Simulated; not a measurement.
# CrB4 (Immm): notebook

The runs below take CrB4 through relaxation of cell and atoms, with revPBE, BLYP, r2SCAN.

Everything below comes from runs of the program. Logs are shortened: lines on timing, memory, paths and dates and some standing lists are left out, and cuts for length are marked.

**1. The structure**

The structure is orthorhombic, space group Immm (No. 71). The conventional cell has a = 2.872 Å, b = 4.748 Å, c = 5.486 Å, α = 90.00°, β = 90.00°, γ = 90.00°. Cr (site symmetry mmm) is surrounded by 12 B at 2.10 to 2.22 Å. B (site symmetry m) is surrounded by 4 B at 1.71 to 1.85 Å.

**2. Relaxation of cell and atoms, revPBE, collinear spin, ferromagnetic start**

Input file input.yaml:

```yaml
crystal:
  lattice:
    - [-1.43585, 2.3741, 2.7428]
    - [1.43585, -2.3741, 2.7428]
    - [1.43585, 2.3741, -2.7428]
  atoms:
    - { symbol: Cr, position: [0.0, 0.0, 0.0], spin: 3.0 }
    - { symbol: B, position: [0.5374, 0.3441, 0.1933] }
    - { symbol: B, position: [0.4626, 0.6559, 0.8067] }
    - { symbol: B, position: [0.8492, 0.6559, 0.1933] }
    - { symbol: B, position: [0.1508, 0.3441, 0.8067] }
hamiltonian:
  xc: revpbe
  pseudopotentials: { kind: paw }
magnetization:
  spin_polarized: true
kpoints:
  mp_grid: { grid: [11, 11, 11] }
scf:
  occupations: { method: fermi_dirac, width: 0.05 }
output:
  forces: true
  stress: true
  eigenvalues: true
  write_density: true
  write_potential: true
  elf: true
  volumetric_format: npy
relax:
  f_tol: 0.01
  max_steps: 40
  cell: { stress_tol: 0.05 }
```

Potentials or basis: built-in PAW.

Command:

```sh
dft run input.yaml --threads 2 --pin off --max-ram 5632MiB --backend cpu --events-out ev --progress --plain --runs-dir out
```

Standard output:

```text
Warning: RAYON_NUM_THREADS=2 ignored (pool sized by the plan → 2); use --threads N
Engine: dft, x86_64-unknown-linux-gnu
Pseudopotentials: kind: paw
Pseudopotential: Cr, paw, valence charge 14, recommended cutoff 420 eV (normal), Cr.paw
Pseudopotential: B, paw, valence charge 3, recommended cutoff 420 eV (normal), B.paw
Functional definition: revPBE
  parameter kappa = 1.245
  parameter beta = 0.06672455060314922
  exchange = pbe_x(kappa = kappa, mu = beta*pi^2/3)
  correlation = pbe_c(beta = beta)
Crystal: 5 atoms, lattice volume = 37.399 Å³
Basis set: ecut = 420 eV, 747 PW (Γ), exchange–correlation on 54×54×54 points (8 copies of the dense FFT grid, shifted against one another)
Bands: 20, of which v1, the nominal top of the filled ones, is band 13 counted from 1 (12 counted from 0)
Symmetry: 8 space group operations
Space group: Immm (ITA 71), of the structure as read, at distance tolerance 3.3e-5 Å
Magnetic group: BNS 71.533 (UNI 631), of the structure as read, at distance tolerance 3.3e-5 Å
k-points: 216 of 1331
Non-local potential: Cr, projectors of the file, l = 0: 3, l = 1: 2, l = 2: 3, l = 3: 1
Non-local potential: B, projectors of the file, l = 0: 2, l = 1: 2, l = 2: 1
PAW form: soft (Blöchl's): semilocal exchange-correlation on the pseudo side does not see the compensation charge
PAW frozen core: Cr, regenerated for the run's functional, and the local potential with it (the file was generated under x = pbe(κ = 0.804, μ = 0.2195149727645171), c = pbe(β = 0.06672455060314922))
PAW frozen core: B, regenerated for the run's functional, and the local potential with it (the file was generated under x = pbe(κ = 0.804, μ = 0.2195149727645171), c = pbe(β = 0.06672455060314922))
PAW one-centre angular grid: Cr, 590 points (default); XC on 64 Gauss nodes
PAW one-centre angular grid: B, 110 points (default); XC on 64 Gauss nodes
Initial density: superposition of atomic densities (chi_scale 0.1, normalization cell)
Starting moments: Σ|m| = 3 μB on 1 of 5 sites
Initial wavefunctions: pseudopotential atomic-orbital guess
Functional: x = revpbe(κ = 1.245, μ = 0.2195149727645171), c = pbe(β = 0.06672455060314922)
SCF iter   1: F=—  HF=-4012.895821 eV  |F-HF|=—  |Δ(HF+E_count)|=         —  Δρ=1.76e-1 (↑1.76e-1 ↓6.54e-2)  dr2=2.27e1  dr2_m=1.77e0  M=1.005 μB ∫|m|=1.723 μB  β_m=0.30  ethr=3.10e-3  ⟨swp⟩=6.0  Hψ=39158  notcnv=0
Mixer restart at iter 1: flushing history
preconditioner: auto → Kerker (q_TF=auto, 2.568 Å⁻¹)  [metal: Δε(μ)=0.001 eV  Ē_g=11.073 eV  σ=0.050 eV  W_gap=0.01  n_scr=14 (ndim 8)  ℏωp=25.8 eV  f_vac=0.000  D(μ)=1.50/eV (n_scr^D=16)]
spin=Collinear: Kerker preconditioning applied to the charge; magnetization (m = ρ↑ − ρ↓) channel mixes plain (no charge-response kernel on spin).
SCF iter   2: F=—  HF=-4009.384848 eV  |F-HF|=—  |Δ(HF+E_count)|=    3.51e0  Δρ=8.57e-2 (↑8.57e-2 ↓3.98e-2)  dr2=5.40e0  dr2_m=6.13e-1  M=0.997 μB ∫|m|=1.805 μB  β_m=0.43  ethr=3.10e-3  ⟨swp⟩=3.0  Hψ=22086  notcnv=0  defer=727
SCF iter   3: F=—  HF=-4008.204503 eV  |F-HF|=—  |Δ(HF+E_count)|=    1.18e0  Δρ=3.59e-2 (↑2.33e-2 ↓3.59e-2)  dr2=3.02e-1  dr2_m=1.97e-1  M=0.781 μB ∫|m|=1.600 μB  β_m=0.71  ethr=3.10e-3  ⟨swp⟩=3.3  Hψ=19502  notcnv=0  defer=783
[... 101 lines left out ...]
SCF converged after 8 iterations
Magnetization: 0.0000 μB (13.0000 up, 13.0000 down)
Absolute magnetization: 0.0000 μB (∫|ρ↑−ρ↓|, with the PAW one-centre terms)
Spin contamination: 0.0000 ħ² per cell (⟨S²⟩ above its minimum at these occupations)
Per-site moments (μB) at R_I (Å): [(4.144553660570622e-9, 0.8666629573299597), (-5.392016061886496e-10, 0.7168790812277669), (-5.392016236349028e-10, 0.7168790812277669), (-5.392016462533181e-10, 0.7168790812277669), (-5.392015828627993e-10, 0.7168790812277669)]
Free energy (F): -4009.302984 eV
Harris-Foulkes:  -4009.302984 eV  (|F-HF|=3.18e-12)
Internal energy: -4009.298795 eV  (E = F + TS)
E sigma→0 (E₀):  -4009.300889 eV
Entropy (-TS):   -0.004189 eV (-0.838 meV/atom)
Fermi energy:    13.590276 eV
--- Per-component energies (eV) ---
  E_band       = -146.871884
  E_kinetic    = 540.815519
  E_local      = -1803.416284  (includes V_loc(G=0)·N_el)
  E_nonlocal   = 121.567793
  E_hartree    = 788.553991
  E_xc         = -270.751876
  E_vxc        = -334.074662  (∫ρ·V_xc dr)
  E_paw        = -1515.514694  (= ΣΔE_a)
  E_vpaw       = -248.872684  (= ΣTr[D̂ρ^β])
  E_aug_tail   = 0.000372  (compensation charges beyond the density's cutoff)
  E_ewald      = -1870.481572
  E_core_change = -0.072046  (= ΣΔE_core)
  E_smearing   = -0.004189  (= −TS)
  E_closure    = 0.000000  (closes the sum)
  Σ components = -4009.302984   (vs F -4009.302984, Δ=0.00e0)
--- Forces (eV/Å), atoms counted from 1 ---
  atom   1  Cr     0.00000000     0.00000000     0.00000000
  atom   2  B     -0.00000000    -0.00135598    -0.00143838
  atom   3  B      0.00000000     0.00135598     0.00143838
  atom   4  B     -0.00000000    -0.00135598     0.00143838
  atom   5  B      0.00000000     0.00135598    -0.00143838
  max |Σ_I F_I| component: 2.78e-17 eV/Å
--- Stress (GPa, compression-positive) ---
        0.010523       0.000000       0.000000
        0.000000      -0.018869      -0.000000
        0.000000      -0.000000       0.046934
  P = ⅓ Tr σ = 0.0129 GPa (0.129 kbar)
--- Band table (eV; the first three rows and the last of 432) ---
  k-point 0 ↑: bands = ["-58.1196", "-29.4605", "-29.4539", "-29.4424", "-0.9074", "5.4897", "7.6980", "8.5176", "8.7727", "9.3209", "11.0029", "11.2373", "12.8684", "16.7701", "17.5139", "17.9123", "18.0408", "18.2610", "18.5966", "19.5408"]
  k-point 1 ↑: bands = ["-58.1183", "-29.4679", "-29.4590", "-29.4414", "-0.7354", "5.4572", "7.3546", "8.7626", "8.8542", "9.6584", "10.8598", "10.9147", "12.6711", "16.4683", "17.0206", "17.3920", "17.5028", "18.8220", "18.9102", "19.8482"]
  k-point 2 ↑: bands = ["-58.1148", "-29.5052", "-29.4551", "-29.4386", "-0.2288", "5.4250", "6.7789", "9.0353", "9.4126", "10.0213", "10.0928", "10.4190", "12.3190", "15.6387", "16.3267", "16.8364", "17.1822", "19.1333", "19.7258", "20.0703"]
  k-point 215 ↓: bands = ["-58.1177", "-29.4708", "-29.4664", "-29.4533", "2.8307", "2.9553", "4.1762", "5.6579", "10.1057", "11.7747", "12.2617", "12.3571", "13.4322", "14.2596", "14.3461", "16.0291", "16.7485", "22.4011", "23.1583", "23.4094"]
--- Relaxed structure (6 steps of the walk, 6 accepted, 1 SCFs on fresh bases) ---
  F+E_penalty+E_count = -4009.30298376 eV   max|allowed force component| = 1.438e-3 eV/Å   (the final SCF, on the basis selected at the relaxed cell)
  cell:  # Å, volume = 37.5821 Å³
    - [-1.4330072006444903, 2.382809183414688, 2.7515915710637704]
    - [1.4330072006444903, -2.382809183414688, 2.7515915710637704]
    - [1.4330072006444903, 2.382809183414688, -2.7515915710637704]
  atoms:
    - { symbol: Cr, position: [3.369566145559983e-23, 3.4587899260783835e-21, -3.425094264623059e-21] }
    - { symbol: B, position: [0.5378064003101993, 0.3421015040858325, 0.19570489622436693] }
    - { symbol: B, position: [0.4621935996898008, 0.6578984959141676, 0.8042951037756332] }
    - { symbol: B, position: [0.8536033921385346, 0.6578984959141677, 0.195704896224367] }
    - { symbol: B, position: [0.14639660786146547, 0.34210150408583234, 0.8042951037756332] }
```

rho_z.tsv:

```text
# z_ang	rho[e/angstrom^3]	rho_spin[e/angstrom^3]
# format = dft-planar-average/11
# lattice	-1.433007201	2.382809183	2.751591571
# lattice	1.433007201	-2.382809183	2.751591571
# lattice	1.433007201	2.382809183	-2.751591571
# sites	5
# site	24	-0.000000000	-0.000000000	0.000000000
# site	5	0.000000000	0.932654848	1.882647230
# site	5	1.433007201	1.450154335	0.868944341
# site	5	0.000000000	0.932654848	3.620535912
# site	5	1.433007201	1.450154335	-0.868944341
0.000000	1.402341e0	3.957970e-10
0.144883	1.361182e0	3.805487e-10
0.289766	1.247079e0	3.368631e-10
0.434650	1.084657e0	2.705225e-10
0.579533	9.052764e-1	1.897146e-10
0.724416	7.375253e-1	1.033328e-10
[... 19 lines left out ...]
3.622080	1.247079e0	3.368631e-10
3.766964	1.361182e0	3.805487e-10
```

Wall time 3.5 min (2 threads of Intel Xeon at 2.50GHz (Skylake/Cascade Lake), shared host); peak memory 0.59 GiB.

Results:

* Free energy: -4009.3030 eV
* Relaxed volume: 7.52 Å³/atom
* Relaxed cell: a = 3.912 Å, b = 3.912 Å, c = 3.912 Å, α = 137.02°, β = 104.95°, γ = 90.60°
* Space group after relaxing (to 0.05 Å): Immm (No. 71)
* Energy gained by relaxing: 3.2 meV/atom
* Ionic steps: 7
* Pressure after relaxing: 0.0 GPa
* Band gap on the k mesh: none (metal or under the smearing width)
* Net moment: 0.00 μB per cell
* Absolute moment: 0.00 μB per cell

Step by step:
| step | energy change (eV) | largest force (eV/Å) | volume (Å³) |
| --- | --- | --- | --- |
| 1 | 0.0000 | 0.4369 | 37.40 |
| 2 | -0.0097 | 0.2755 | 37.47 |
| 3 | -0.0157 | 0.0376 | 37.61 |
| 4 | -0.0159 | 0.0085 | 37.60 |
| 5 | -0.0159 | 0.0037 | 37.57 |
| 6 | -0.0159 | 0.0020 | 37.58 |
| 7 | -0.0162 | 0.0020 | 37.58 |

Final structure:
```
Cr B
1.0
    -1.43301    2.38281    2.75159
     1.43301   -2.38281    2.75159
     1.43301    2.38281   -2.75159
Cr B
1 4
Direct
  0.00000 0.00000 0.00000
  0.53781 0.34210 0.19570
  0.46219 0.65790 0.80430
  0.85360 0.65790 0.19570
  0.14640 0.34210 0.80430
```

Caveat: the starting moments collapsed, and a magnetic state may lie lower; the plane-wave basis is chosen anew once the cell has moved, so the energies of steps on either side of that aren't comparable; the PAW data sets come from PBE, with cores solved anew for the run's functional, which leaves a small shift of forces and pressure; the starting moments weren't kept. Zero-point motion and thermal expansion aren't in these numbers.

**3. Relaxation of cell and atoms, BLYP, collinear spin, ferromagnetic start**

Edit input.yaml of step 2 so:

```diff
@@ -12,3 +12,3 @@
 hamiltonian:
-  xc: revpbe
+  xc: blyp
   pseudopotentials: { kind: paw }
@@ -24,6 +24,2 @@
   eigenvalues: true
-  write_density: true
-  write_potential: true
-  elf: true
-  volumetric_format: npy
 relax:
```

Potentials or basis: built-in PAW.

Command:

```sh
dft run input.yaml --threads 2 --pin off --max-ram 5632MiB --backend cpu --events-out ev --progress --plain --runs-dir out
```

It took 3.6 min on 2 threads of Intel Xeon at 2.50GHz (Skylake/Cascade Lake), shared host; peak memory 0.59 GiB.

It converged, with:

* Free energy: -4010.8930 eV
* Relaxed volume: 7.64 Å³/atom
* Relaxed cell: a = 3.926 Å, b = 3.926 Å, c = 3.926 Å, α = 136.74°, β = 104.41°, γ = 91.31°
* Space group after relaxing (to 0.05 Å): Immm (No. 71)
* Energy gained by relaxing: 5.3 meV/atom
* Ionic steps: 6
* Pressure after relaxing: 0.0 GPa
* Band gap on the k mesh: none (metal or under the smearing width)
* Net moment: 0.00 μB per cell
* Absolute moment: 0.00 μB per cell

Step by step:
| step | energy change (eV) | largest force (eV/Å) | volume (Å³) |
| --- | --- | --- | --- |
| 1 | 0.0000 | 0.3369 | 37.40 |
| 2 | -0.0168 | 0.2454 | 37.83 |
| 3 | -0.0244 | 0.0575 | 38.24 |
| 4 | -0.0250 | 0.0017 | 38.22 |
| 5 | -0.0250 | 0.0003 | 38.22 |
| 6 | -0.0266 | 0.0005 | 38.22 |

Final structure:
```xyz
5
Lattice="-1.4472 2.4061 2.7441 1.4472 -2.4061 2.7441 1.4472 2.4061 -2.7441" Properties=species:S:1:pos:R:3 pbc="T T T"
Cr    0.0000    0.0000    0.0000
B     0.0000    0.9416    1.8761
B     1.4472    1.4645    0.8680
B     0.0000    0.9416    3.6121
B     1.4472    1.4645   -0.8680
```

Levels at points of the mesh, in eV from the Fermi level:
Spin up:
| k point | band 9 | band 10 | band 11 | band 12 | band 13 | band 14 | band 15 | band 16 | band 17 | band 18 |
| --- | --- | --- | --- | --- | --- | --- | --- | --- | --- | --- |
| (0.00, 0.00, 0.00) | -4.62 | -4.01 | -2.59 | -2.31 | -0.70 | 3.14 | 3.79 | 4.12 | 4.50 | 4.96 |
Spin down:
```tsv
k point	band 10	band 11	band 12	band 13	band 14	band 15	band 16	band 17
(0.00, 0.00, 0.00)	-4.01	-2.59	-2.31	-0.70	3.14	3.79	4.12	4.50
```

Caveat: the starting moments collapsed, and a magnetic state may lie lower; the plane-wave basis is chosen anew once the cell has moved, so the energies of steps on either side of that aren't comparable; the PAW data sets come from PBE, with cores solved anew for the run's functional, which leaves a small shift of forces and pressure; the starting moments weren't kept. Zero-point motion and thermal expansion aren't in these numbers.

**4. Relaxation of cell and atoms, r2SCAN, collinear spin, ferromagnetic start**

Edit input.yaml of step 3 so:

```diff
@@ -12,3 +12,3 @@
 hamiltonian:
-  xc: blyp
+  xc: r2scan
   pseudopotentials: { kind: paw }
```

Potentials or basis: built-in PAW.

Command:

```sh
dft run input.yaml --threads 2 --pin off --max-ram 5632MiB --backend cpu --events-out ev --progress --plain --runs-dir out
```

Standard output:

```text
Warning: RAYON_NUM_THREADS=2 ignored (pool sized by the plan → 2); use --threads N
[... 2 set-up lines as earlier in the session ...]
Pseudopotential: Cr, paw, valence charge 14, recommended cutoff 500 eV (meta_gga), Cr.paw
Pseudopotential: B, paw, valence charge 3, recommended cutoff 500 eV (meta_gga), B.paw
Functional definition: r2SCAN
  parameter k0 = 0.174
  parameter k1 = 0.065
  parameter a1 = 4.9479
  exchange = r2scan_x(k0 = k0, k1 = k1, a1 = a1)
[... 171 lines left out ...]
        0.000000      -0.000000       0.021107
  P = ⅓ Tr σ = -0.0025 GPa (-0.025 kbar)
--- Band table (eV; the first three rows and the last of 432) ---
  k-point 0 ↑: bands = ["-60.5898", "-30.7678", "-30.7514", "-30.7470", "-1.6970", "5.1480", "7.5181", "8.4653", "8.7180", "9.3142", "11.0823", "11.2930", "13.0937", "17.3752", "18.0724", "18.5689", "18.5969", "18.8857", "19.2865", "20.2401"]
  k-point 1 ↑: bands = ["-60.5883", "-30.7662", "-30.7627", "-30.7503", "-1.5131", "5.1162", "7.1539", "8.7251", "8.8018", "9.6685", "10.9258", "10.9499", "12.8793", "17.0085", "17.5764", "17.9638", "18.1069", "19.4912", "19.5778", "20.5830"]
  k-point 2 ↑: bands = ["-60.5844", "-30.8049", "-30.7616", "-30.7472", "-0.9719", "5.0873", "6.5335", "8.9901", "9.4164", "10.0382", "10.0744", "10.4532", "12.5019", "16.0839", "16.8477", "17.4064", "17.7602", "19.8123", "20.4597", "20.8224"]
  k-point 215 ↓: bands = ["-60.5876", "-30.7754", "-30.7664", "-30.7652", "2.3215", "2.4518", "3.7222", "5.3660", "10.1269", "11.9692", "12.5028", "12.5468", "13.6358", "14.6073", "14.6549", "16.5057", "17.3499", "23.3056", "24.1886", "24.4341"]
--- Relaxed structure (5 steps of the walk, 5 accepted, 1 SCFs on fresh bases) ---
  F+E_penalty+E_count = -4010.24625806 eV   max|allowed force component| = 7.556e-4 eV/Å   (the final SCF, on the basis selected at the relaxed cell)
  cell:  # Å, volume = 36.8049 Å³
    - [-1.4245477169550498, 2.365762777315386, 2.7302176861657146]
    - [1.4245477169550498, -2.365762777315386, 2.7302176861657146]
    - [1.4245477169550498, 2.365762777315386, -2.7302176861657146]
  atoms:
    - { symbol: Cr, position: [7.04296351050978e-20, -1.976451386330579e-20, 9.019414896840367e-20] }
    - { symbol: B, position: [0.538222642946411, 0.3421662936583989, 0.19605634928801216] }
    - { symbol: B, position: [0.46177735705358913, 0.6578337063416013, 0.8039436507119879] }
    - { symbol: B, position: [0.8538900556296135, 0.6578337063416013, 0.19605634928801222] }
    - { symbol: B, position: [0.14610994437038657, 0.3421662936583987, 0.8039436507119879] }
```

It took 6.8 min on 2 threads of Intel Xeon at 2.50GHz (Skylake/Cascade Lake), shared host; peak memory 0.77 GiB.

Results:

```
Free energy                            : -4010.2463 eV
Relaxed volume                         : 7.36 Å³/atom
Relaxed cell                           : a = 3.883 Å, b = 3.883 Å, c = 3.883 Å, α = 136.96°, β = 104.94°, γ = 90.65°
Space group after relaxing (to 0.05 Å) : Immm (No. 71)
Energy gained by relaxing              : 4.8 meV/atom
Ionic steps                            : 6
Pressure after relaxing                : 0.0 GPa
Band gap on the k mesh                 : none (metal or under the smearing width)
Net moment                             : 0.00 μB per cell
Absolute moment                        : 0.00 μB per cell
```

The path:
```
step  energy change (eV)  largest force (eV/Å)  volume (Å³)
   1              0.0000                0.4455        37.40
   2             -0.0165                0.2843        37.03
   3             -0.0244                0.0199        36.75
   4             -0.0244                0.0029        36.80
   5             -0.0244                0.0009        36.80
   6             -0.0242                0.0009        36.80
```

Final structure:
```yaml
crystal:
  lattice:
    - [-1.42455, 2.36576, 2.73022]
    - [1.42455, -2.36576, 2.73022]
    - [1.42455, 2.36576, -2.73022]
  atoms:
    - { symbol: Cr, position: [0.00000, 0.00000, 0.00000] }
    - { symbol: B, position: [0.53822, 0.34217, 0.19606] }
    - { symbol: B, position: [0.46178, 0.65783, 0.80394] }
    - { symbol: B, position: [0.85389, 0.65783, 0.19606] }
    - { symbol: B, position: [0.14611, 0.34217, 0.80394] }
```

Levels at points of the mesh, in eV from the Fermi level:
Spin up:
| k point | band 10 | band 11 | band 12 | band 13 | band 14 | band 15 | band 16 | band 17 |
| --- | --- | --- | --- | --- | --- | --- | --- | --- |
| (0.00, 0.00, 0.00) | -4.55 | -2.78 | -2.57 | -0.77 | 3.52 | 4.21 | 4.71 | 4.74 |
Spin down:
| k point | band 11 | band 12 | band 13 | band 14 | band 15 | band 16 |
| --- | --- | --- | --- | --- | --- | --- |
| (0.00, 0.00, 0.00) | -2.78 | -2.57 | -0.77 | 3.52 | 4.21 | 4.71 |

Caveat: the magnetic or orbital state may not be the lowest; the starting moments collapsed, and a magnetic state may lie lower; the plane-wave basis is chosen anew once the cell has moved, so the energies of steps on either side of that aren't comparable; the PAW data sets come from PBE, with cores solved anew for the run's functional, which leaves a small shift of forces and pressure; the starting moments weren't kept.
